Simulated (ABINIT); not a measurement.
# TiPd (Pm-3m) in ABINIT: notebook, part 2 of 2

ABINIT 10.8.3 (patched build). The steps go on from the part before.

### 4 Phonons, LDA (cell relaxed at zero pressure by an earlier run)

Contents of run.abi:

```
# Datasets
ndtset 2

# Pseudopotentials
pp_dirpath "./"
pseudos "Pd.hgh, Ti.hgh"

# Structure
acell 3*1.0 Angstrom
rprim
     3.1067851900     0.0000000000     0.0000000000
     0.0000000000     3.1067851900     0.0000000000
     0.0000000000     0.0000000000     3.1067851900
ntypat 2
znucl 46 22
natom 2
typat 1 2
chkprim 0
chksymtnons 0
tolsym 1.0e-6
xred
            0.0            0.0            0.0
            1/2            1/2            1/2

# Plane-wave basis
ecut 38.0
ecutsm 0.5

# k points
ngkpt 10 10 10
nshiftk 1
shiftk 0.0 0.0 0.0

# Exchange and correlation
ixc 7

# Bands and occupations
nband 15
occopt 3
tsmear 0.1 eV

# SCF cycle
nstep 80

# Output
prteig 0
prtebands 0
prtwf 0
prtden 0
prtpot 0

# Dataset 1: ground state
kptopt1 1
tolvrs1 1.0e-15
prtwf1 1
tolwfr1 1.0e-14
nbdbuf1 4
nline1 6

# Dataset 2: response at q = 0 to atomic displacements
rfphon2 1
rfatpol2 1 2
rfdir2 1 1 1
getwfk2 1
kptopt2 2
nqpt2 1
qpt2 0.0 0.0 0.0
tolvrs2 1.0e-8
```

Contents of mrgddb.in:

```
merged_DDB
TiPd
2
runo_DS1_DDB
runo_DS2_DDB
```

Contents of anaddb.abi:

```
ddb_filepath "merged_DDB"
output_file "anaddb.abo"
outdata_prefix "ana"
asr 1
chneut 0
dipdip 0
dieflag 0
enunit 0
eivec 1
nph1l 1
qph1l 0.0 0.0 0.0 1.0
```

Potentials or basis: HGH LDA.

Command:

```
abinit run.abi > log 2>&1
mrgddb < mrgddb.in > mrgddb.log 2>&1
anaddb anaddb.abi > anaddb.log 2>&1
```

run.abo:

```text
.Version 10.8.3 of ABINIT
 DATASET    1 : space group Pm -3 m (#221); Bravais cP (primitive cubic)
================================================================================
 Values of the parameters that define the memory need for DATASET  1.
     intxc =       0    ionmov =       0      iscf =       7    lmnmax =       6
     lnmax =       6     mgfft =      36  mpssoang =       3    mqgrid =    3001
     natom =       2  nloc_mem =       1    nspden =       1   nspinor =       1
    nsppol =       1      nsym =      48    n1xccc =       0    ntypat =       2
    occopt =       3   xclevel =       1
       mpw =        2296          nfft =       46656          nkpt =          56
================================================================================
================================================================================

 DATASET    2 : space group Pm -3 m (#221); Bravais cP (primitive cubic)
================================================================================
 Values of the parameters that define the memory need for DATASET  2 (RF).
     intxc =       0      iscf =       7    lmnmax =       6     lnmax =       6
     mgfft =      36  mpssoang =       3    mqgrid =    3001     natom =       2
  nloc_mem =       1    nspden =       1   nspinor =       1    nsppol =       1
      nsym =      48    n1xccc =       0    ntypat =       2    occopt =       3
   xclevel =       1
      nfft =       46656          nkpt =         504
================================================================================
================================================================================

--------------------------------------------------------------------------------
------------- Echo of variables that govern the present computation ------------
--------------------------------------------------------------------------------
 -outvars: echo values of preprocessed input variables --------
            acell      1.8897261259E+00  1.8897261259E+00  1.8897261259E+00 Bohr
              amu      1.06420000E+02  4.78800000E+01
          chkprim           0
      chksymtnons           0
             ecut      3.80000000E+01 Hartree
           ecutsm      5.00000000E-01 Hartree
           getwfk1          0
           getwfk2          1
                       outvar_i_n : Printing only first  50 k-points.
              ixc           7
           jdtset        1    2
                       outvar_i_n : Printing only first  50 k-points.
           kptopt1          1
           kptopt2          2
         kptrlatt       10    0    0      0   10    0      0    0   10
          kptrlen      5.87097314E+01
            natom           2
            nband1         15
            nband2         15
           nbdbuf1          4
           nbdbuf2          2
           ndtset           2
            ngfft          36      36      36
             nkpt1         56
             nkpt2        504
            nline1          6
            nline2          4
             nqpt1          0
             nqpt2          1
            nstep          80
             nsym          48
           ntypat           2
                       prtocc : prtvol=0, do not print more k-points.
                       prtocc : prtvol=0, do not print more k-points.
           occopt           3
        optdriver1          0
        optdriver2          1
           prtden           0
        prtebands           0
           prteig           0
            prtwf1          1
[... 293 lines left out ...]
tolerances: {tolvrs: 1.00E-08, }
...

     iter   2DEtotal(Ha)        deltaE(Ha) residm    vres2
-ETOT  1   688.59643845876     -4.492E+03 8.223E+00 1.967E+06
 ETOT  2   176.09065588368     -5.125E+02 8.054E+00 4.571E+05
 ETOT  3   1.2001812175504     -1.749E+02 2.420E-01 2.808E+02
 ETOT  4   1.0783671687241     -1.218E-01 1.131E-02 4.247E-01
 ETOT  5   1.0782447877973     -1.224E-04 1.921E-02 3.456E-03
 ETOT  6   1.0782471265684      2.339E-06 2.914E-04 8.755E-03
 ETOT  7   1.0782435350811     -3.591E-06 1.347E-03 4.558E-05
 ETOT  8   1.0782435165447     -1.854E-08 2.254E-05 3.411E-07
 ETOT  9   1.0782435163637     -1.810E-10 1.121E-04 1.262E-08
 ETOT 10   1.0782435163374     -2.638E-11 1.898E-06 7.416E-11

 At SCF step   10       vres2   =  7.42E-11 < tolvrs=  1.00E-08 =>converged.
================================================================================

 ----iterations are completed or convergence reached----

 Mean square residual over all n,k,spin=   11.714E-10; max=  18.981E-07

 2DEtotal=    0.1078243516E+01 Ha. Also 2DEtotal=    0.293405007903E+02 eV
    (2DErelax=   -5.1797318740E+03 Ha. 2DEnonrelax=    5.1808101175E+03 Ha)
    (  non-var. 2DEtotal :    1.0782401657E+00 Ha)

--------------------------------------------------------------------------------
 Perturbation wavevector (in red.coord.)   0.000000  0.000000  0.000000
 Perturbation : displacement of atom   2   along direction   1
 Found     8 symmetries that leave the perturbation invariant.
 symkpt : the number of k-points, thanks to the symmetries,
 is reduced to   126 .

--------------------------------------------------------------------------------

--------------------------------------------------------------------------------

 dfpt_looppert : total number of electrons, from k and k+q
  fully or partially occupied states are    1.400000E+01 and    1.400000E+01.
 Initialisation of the first-order wave-functions :
  ireadwf=   0

--- !BeginCycle
iteration_state: {dtset: 2, }
solver: {iscf: 7, nstep: 80, nline: 4, wfoptalg: 0, }
tolerances: {tolvrs: 1.00E-08, }
...

     iter   2DEtotal(Ha)        deltaE(Ha) residm    vres2
-ETOT  1   15.728068061856     -1.082E+03 1.663E+01 5.361E+04
 ETOT  2   2.9769781081518     -1.275E+01 2.065E+00 4.853E+03
 ETOT  3   1.1651104273865     -1.812E+00 3.352E-03 2.200E+02
 ETOT  4   1.0852521555166     -7.986E-02 1.328E-02 1.669E-01
 ETOT  5   1.0851925004256     -5.966E-05 2.183E-05 6.418E-03
 ETOT  6   1.0852020781913      9.578E-06 1.297E-05 2.949E-02
 ETOT  7   1.0851898845542     -1.219E-05 2.635E-07 1.459E-06
 ETOT  8   1.0851898840217     -5.325E-10 4.922E-08 9.103E-09

 At SCF step    8       vres2   =  9.10E-09 < tolvrs=  1.00E-08 =>converged.
================================================================================

 ----iterations are completed or convergence reached----

 Mean square residual over all n,k,spin=   42.237E-12; max=  49.220E-09

 2DEtotal=    0.1085189884E+01 Ha. Also 2DEtotal=    0.295295210843E+02 eV
    (2DErelax=   -1.0963940370E+03 Ha. 2DEnonrelax=    1.0974792268E+03 Ha)
    (  non-var. 2DEtotal :    1.0851914079E+00 Ha)

================================================================================

 ---- first-order wavefunction calculations are completed ----

 ==> Compute Derivative Database <==

  Dynamical matrix, in cartesian coordinates,
   if specified in the inputs, asr has been imposed
     j1       j2             matrix element
  dir pert dir pert     real part    imaginary part

   1    1   1    1         0.0313839082         0.0000000000
   1    1   1    2        -0.0313839082         0.0000000000

   2    1   2    1         0.0313839082         0.0000000000
   2    1   2    2        -0.0313839082         0.0000000000
[... 10 lines left out ...]
   3    2   3    1        -0.0313831400         0.0000000000
   3    2   3    2         0.0313831400         0.0000000000

  Phonon wavevector (reduced coordinates) :  0.00000  0.00000  0.00000
 Phonon energies in Hartree :
   0.000000E+00  0.000000E+00  0.000000E+00  7.220447E-04  7.220447E-04
   7.220447E-04
 Phonon frequencies in cm-1    :
   0.000000E+00  0.000000E+00  0.000000E+00  1.584705E+02  1.584705E+02
   1.584705E+02

== END DATASET(S) ==============================================================
================================================================================

 -outvars: echo values of variables after computation  --------
            acell      1.8897261259E+00  1.8897261259E+00  1.8897261259E+00 Bohr
           etotal1    -3.2558514944E+01
           etotal2     1.0851898840E+00
            fcart1    -0.0000000000E+00 -0.0000000000E+00 -0.0000000000E+00
                      -0.0000000000E+00 -0.0000000000E+00 -0.0000000000E+00
            fcart2     0.0000000000E+00  0.0000000000E+00  0.0000000000E+00
                       0.0000000000E+00  0.0000000000E+00  0.0000000000E+00
            rprim      3.1067851900E+00  0.0000000000E+00  0.0000000000E+00
                       0.0000000000E+00  3.1067851900E+00  0.0000000000E+00
                       0.0000000000E+00  0.0000000000E+00  3.1067851900E+00
           strten1    -2.0402456986E-05 -2.0402456986E-05 -2.0402456986E-05
                       0.0000000000E+00  0.0000000000E+00  0.0000000000E+00
           strten2     0.0000000000E+00  0.0000000000E+00  0.0000000000E+00
                       0.0000000000E+00  0.0000000000E+00  0.0000000000E+00
           xangst      0.0000000000E+00  0.0000000000E+00  0.0000000000E+00
                       1.5533925950E+00  1.5533925950E+00  1.5533925950E+00
             xred      0.0000000000E+00  0.0000000000E+00  0.0000000000E+00
                       5.0000000000E-01  5.0000000000E-01  5.0000000000E-01
 Calculation completed.
```

Hardware: 1 thread of Arm Neoverse V1, shared host.

What came out:

* Free energy: -885.9623 eV
* Pressure: 0.6 GPa
* Band gap on the k mesh: none (metal or under the smearing width)
* Highest phonon frequency at Γ: 158 cm⁻¹

Phonon frequencies in cm⁻¹ (negative: imaginary):
| q point | frequencies |
| --- | --- |
| (0.000, 0.000, 0.000) | 0 0 0 158 158 158 |

Caveat: HGH potentials are hard and often keep d shells in the core, so these values are rough.
